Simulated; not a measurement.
Runs of the program on TaP. The structure is tetragonal, space group I4_1md (No. 109). Conventional cell: a = 3.325 Å, b = 3.325 Å, c = 11.401 Å, α = 90.00°, β = 90.00°, γ = 90.00°. Ta (site symmetry 2mm) is surrounded by 6 P at 2.53 to 2.54 Å. Around P (site symmetry 2mm) lie 6 Ta at 2.53 to 2.54 Å. The cell is a database's computed one.

```csv
task,level,cell,k mesh,cutoff (eV),points for each segment of the path,mesh quality,gap on the mesh (eV),pressure (GPa),relaxed volume (Å³/atom),largest force (eV/Å)
band structure,r2SCAN0,as given,6 × 6 × 6,500,4,coarse,-,-3.5,-,(b)
relaxation of cell and atoms,RPBE+D3(BJ),relaxed,11 × 11 × 11,420,-,not flagged,-,0.0,(c),-
relaxation of cell and atoms,PBEsol+D3(BJ),relaxed,11 × 11 × 11,420,-,not flagged,-,0.0,15.00,-
relaxation of cell and atoms,PBEsol+D4,relaxed,11 × 11 × 11,420,-,not flagged,-,0.0,15.27,-
relaxation of cell and atoms,PBE+D4,relaxed,11 × 11 × 11,420,-,not flagged,none,0.0,(a),-
relaxation of cell and atoms,PBE+D3(BJ),relaxed,11 × 11 × 11,420,-,not flagged,none,0.0,15.41,-
relaxation of cell and atoms,RPBE+D4,relaxed,11 × 11 × 11,420,-,not flagged,-,0.0,15.49,0.01
```

Alike in all rows: potentials or basis built-in PAW; no spin polarisation; smearing fermi-dirac 0.05 eV.

Problem. Fill in the values left out.

Solution. (a) 15.58; (b) 0.02; (c) 13.51.

Caveats: some runs use coarse meshes; the plane-wave basis is chosen anew once the cell has moved, so the energies of steps on either side of that aren't comparable (some runs); the PAW data sets come from PBE, with cores solved anew for the run's functional, which leaves a small shift of forces and pressure (some runs); pairwise dispersion overbinds metals, which lowers pressure and volume (some runs); spin-orbit coupling is left out, which moves the levels of the heavy elements (some runs); the thresholds are loose for stress (some runs).

A k mesh can miss the band edges, and the runs leave out spin-orbit coupling on Ta.

A gap of «none» marks a metal or a gap under the smearing width.

Wall time of the runs with 4 atoms in the input: RPBE+D4 cell relaxation, 24 s; PBEsol+D4 cell relaxation, 25 s; PBEsol+D3(BJ) cell relaxation, 29 s; PBE+D4 cell relaxation, 31 s; PBE+D3(BJ) cell relaxation, 31 s; RPBE+D3(BJ) cell relaxation, 33 s; r2SCAN0 band structure, 15 min. They ran on 2 threads of Intel Xeon Platinum 8375C (Ice Lake) or Intel Xeon Platinum 8488C (Sapphire Rapids). The times give a sense of scale, and aren't a controlled comparison. The hosts were shared, so the times are rough. The program was a development build.
